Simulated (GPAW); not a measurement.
SiO2:

```
CELL_PARAMETERS angstrom
3.97557 2.29530 2.61654
-3.97557 2.29530 2.61654
0.00000 -4.59060 2.61654
ATOMIC_POSITIONS crystal
Si 0.28433 0.50000 0.71567
Si 0.50000 0.71567 0.28433
Si 0.71567 0.28433 0.50000
O 0.33352 0.66648 0.00000
O 0.66648 0.00000 0.33352
O 0.00000 0.33352 0.66648
O 0.69051 0.50000 0.30949
O 0.50000 0.30949 0.69051
O 0.30949 0.69051 0.50000
```

The cell comes from a database or a generator and needn't be the stable form of this composition.

| Quantity | Value |
| --- | --- |
| Program | GPAW 26.7.0 |
| Task | relaxation of cell and atoms |
| Functional | PBEsol |
| Dispersion | D3(BJ) |
| Potentials or basis | PAW data sets generated in the run's folder for this functional |
| Cutoff | 800 eV |
| Basis | pw |
| k mesh | 3 × 3 × 3 |
| Occupations | fermi-dirac, width 0.05 eV |
| Spin | no spin polarisation |

At the start: pressure 3.8 GPa; volume 15.92 Å³/atom.

Where does the relaxation end?

Over 13 steps the energy falls by 6.4 meV/atom and the volume is 16.09 Å³/atom (+1.1 %); space group R32 (No. 155, to 0.05 Å).

The path:
| step | energy change (eV) | largest force (eV/Å) | pressure (GPa) | volume (Å³) |
| --- | --- | --- | --- | --- |
| 1 | 0.0000 | 0.5661 | 3.84 | 143.26 |
| 2 | -0.0251 | 0.4035 | 2.95 | 143.52 |
| 3 | -0.0522 | 0.1062 | 0.69 | 144.21 |
| 4 | -0.0533 | 0.0782 | 0.48 | 144.31 |
| 5 | -0.0556 | 0.0806 | 0.08 | 144.54 |
| 6 | -0.0565 | 0.0486 | -0.03 | 144.65 |
| 7 | -0.0568 | 0.0146 | -0.01 | 144.69 |
| 8 | -0.0568 | 0.0135 | 0.02 | 144.68 |
| 9 | -0.0569 | 0.0259 | 0.05 | 144.69 |
| 10 | -0.0571 | 0.0487 | 0.06 | 144.71 |
| 11 | -0.0574 | 0.0528 | 0.02 | 144.75 |
| 12 | -0.0576 | 0.0301 | -0.06 | 144.79 |
| 13 | -0.0576 | 0.0092 | -0.12 | 144.80 |

Final structure:
```
Si O
1.0
     3.98183    2.29891    2.63650
    -3.98183    2.29891    2.63650
     0.00000   -4.59782    2.63650
Si O
3 6
Direct
  0.28398 0.50000 0.71602
  0.50000 0.71602 0.28398
  0.71602 0.28398 0.50000
  0.32990 0.67010 0.00000
  0.67010 0.00000 0.32990
  0.00000 0.32990 0.67010
  0.69356 0.50000 0.30644
  0.50000 0.30644 0.69356
  0.30644 0.69356 0.50000
```

Caveat: the k mesh is coarse; the real-space grid changes only in steps as the cell moves.

The PBEsol+D3(BJ) cell relaxation behind this (9 atoms in its input) took 6.2 min on one thread of Arm Neoverse V2. The host was shared with other jobs, which can slow a run.
